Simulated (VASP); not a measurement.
The system is NaCN.

```
Na N C
1.0
    -1.84283    2.80521    2.41487
     1.84283   -2.80521    2.41487
     1.84283    2.80521   -2.41487
Na N C
1 1 1
Direct
  0.01142 0.01142 0.00000
  0.37245 0.87245 0.50000
  0.61613 0.11613 0.50000
```

The cell comes from a database or a generator and needn't be the stable form of this composition.

- Program: VASP 6.6.1
- Task: relaxation of cell and atoms
- Functional: PBE
- Dispersion: TS
- Potentials or basis: VASP PAW PBE potentials, release 64 (Na_pv, N, C)
- Cutoff: 600 eV
- k mesh: 9 × 9 × 9
- Occupations: fermi-dirac, width 0.05 eV
- Spin: no spin polarisation

At the start: pressure -5.2 GPa; volume 16.64 Å³/atom.

Q: Where does the relaxation end?

A: Over 31 steps the energy falls by 82.7 meV/atom and the volume is 13.79 Å³/atom (-17.2 %); space group Imm2 (No. 44, to 0.05 Å).

The path:
```
step  energy change (eV)  largest force (eV/Å)  pressure (GPa)  volume (Å³)
   1              0.0000                0.1964           -5.19        49.93
   2             -0.1258                0.8905           -2.59        46.14
   3             -0.1588                1.1631           -1.19        44.74
   4             -0.1914                1.7328            2.29        42.02
   5             -0.2145                0.5870            0.26        41.12
   6             -0.2145                0.3104            0.49        41.23
   7             -0.2138                0.0423            0.73        41.34
   8             -0.2165                0.0599            0.64        41.39
   9             -0.2240                0.1100            0.28        41.51
  10             -0.2350                0.2112           -0.39        41.76
  11             -0.2410                0.4157           -1.67        42.25
  12             -0.2336                1.1034            0.43        42.14
  13             -0.2412                0.1709           -1.33        42.23
  14             -0.2410                0.0736           -1.03        42.22
  15             -0.2424                0.0684           -0.86        42.09
  16             -0.2459                0.0538           -0.37        41.71
  17             -0.2490                0.0243            0.67        40.97
  18             -0.2479                0.0413            0.03        41.39
  19             -0.2480                0.0406            0.13        41.36
  20             -0.2484                0.1612           -0.17        41.37
  21             -0.2482                0.0368           -0.01        41.36
  22             -0.2482                0.0191            0.01        41.36
  23             -0.2481                0.0431            0.07        41.36
  24             -0.2480                0.0635            0.10        41.36
  25             -0.2481                0.0321            0.06        41.37
  26             -0.2481                0.0306            0.05        41.37
  27             -0.2481                0.0279            0.05        41.37
  28             -0.2481                0.0220            0.04        41.37
  29             -0.2481                0.0106            0.02        41.37
  30             -0.2482                0.0148           -0.01        41.37
  31             -0.2482                0.0093            0.00        41.37
```

Final structure:
```xyz
3
Lattice="-1.7895 2.5078 2.3046 1.7895 -2.5078 2.3046 1.7895 2.5078 -2.3046" Properties=species:S:1:pos:R:3 pbc="T T T"
Na    0.0000    0.0000    0.0463
N     1.7895    0.0000    1.6936
C     0.0000    2.5078    0.5646
```

Caveat: the standard files for N, O and F lose accuracy on very short bonds; the volume moved by over 15 % at a fixed basis, so the end points are rough.

The VASP run behind this (3 atoms in its input) took 14 min (wall time) on one MPI rank of AMD EPYC 9R45 (Zen 5). Command: `mpirun -np 1 vasp_std > vasp.out`. The host was shared, so the time is rough.
